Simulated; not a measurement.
**Density of states of Ba₂ZnN₂**

```yaml
crystal:
  lattice:
    - [-2.07600, 2.07600, 6.52750]
    - [2.07600, -2.07600, 6.52750]
    - [2.07600, 2.07600, -6.52750]
  atoms:
    - { symbol: Ba, position: [0.34430, 0.34430, 0.00000] }
    - { symbol: Ba, position: [0.65570, 0.65570, 0.00000] }
    - { symbol: Zn, position: [0.00000, 0.00000, 0.00000] }
    - { symbol: N, position: [0.14110, 0.14110, 0.00000] }
    - { symbol: N, position: [0.85890, 0.85890, 0.00000] }
```

The cell is COD entry 1005020, as deposited and not checked against the literature; nothing was relaxed.

No spin–orbit coupling, which matters for the heavy atoms here.

All numbers below come from an electronic-structure code, DFT, PBE, all-electron LAPW, scalar-relativistic.

Numerical set-up: a Γ-centred 5×5×7 k mesh, Fermi–Dirac smearing of 0.02 eV, basis error target 1 meV/atom, no spin polarisation; this mesh doesn't keep the crystal's whole symmetry, which leaves small spurious terms.

States per eV and cell, averaged over 0.4 eV, from -12.7 to 3.9 eV, with energies (bin centres) from the valence-band top; empty bins are left out. The partial columns, the largest 5 alone, are projections on Löwdin-orthogonalised atomic shells (those that the program's projection atoms carry: the occupied ones and, for some elements, an empty d or f shell; other empty shells have no column), summed over atoms of an element. Weights on diffuse s and p shells depend on that basis and aren't pure angular character.

```
E (eV)  total  N 2p  Ba 5p  Zn 3d  N 2s  Ba 6s
 -12.6   2.31  0.10   2.06   0.01  0.08   0.03
 -12.2   9.14  0.25   8.48   0.03  0.24   0.08
 -11.8   9.29  0.14   8.77   0.06  0.26   0.02
 -11.4   4.87  0.12   2.87   0.30  1.45   0.01
 -11.0   3.77  0.07   1.74   0.01  1.88   0.04
 -10.6   0.61  0.01   0.27   0.00  0.33   0.00
  -6.6  25.00  0.61   0.14  23.60  0.39   0.09
  -4.2   0.05  0.02   0.00   0.00  0.00   0.00
  -3.8   1.11  0.48   0.01   0.03  0.09   0.09
  -3.4   2.69  1.22   0.06   0.08  0.19   0.11
  -3.0   1.15  0.55   0.03   0.04  0.07   0.03
  -2.6   0.11  0.07   0.00   0.00  0.00   0.03
  -2.2   1.90  1.28   0.03   0.01  0.01   0.40
  -1.8   5.91  4.85   0.11   0.02  0.03   0.37
  -1.4   6.43  5.20   0.13   0.05  0.02   0.23
  -1.0   4.85  3.93   0.08   0.11  0.01   0.21
  -0.6   3.42  2.88   0.07   0.11  0.01   0.08
  -0.2   2.37  2.04   0.07   0.07  0.00   0.01
   0.6   0.18  0.03   0.00   0.00  0.00   0.00
   1.0   1.14  0.16   0.00   0.01  0.02   0.08
   1.4   2.97  0.41   0.02   0.03  0.08   0.42
   1.8   1.59  0.20   0.01   0.01  0.02   0.14
   2.2   1.81  0.28   0.01   0.02  0.02   0.17
   2.6   2.28  0.38   0.02   0.03  0.03   0.23
   3.0   3.10  0.39   0.02   0.03  0.04   0.34
   3.4   3.36  0.27   0.01   0.02  0.06   0.44
   3.8   3.58  0.27   0.01   0.02  0.07   0.34
```

**Question.** Which of the resolved shells contributes most in the top eV of the valence band?

**Answer.** N 2p, with 84 % of all states there; Zn 3d follows with 3 %.

**Question.** Where is the centre of the filled Zn 3d states between -14 eV and the top of the filled states?

**Answer.** -6.68 eV from the valence-band top.

Timing: the run behind this (5 atoms in its input) needed 6.1 min of wall time on 2 threads (processor not recorded). The program was a development build.
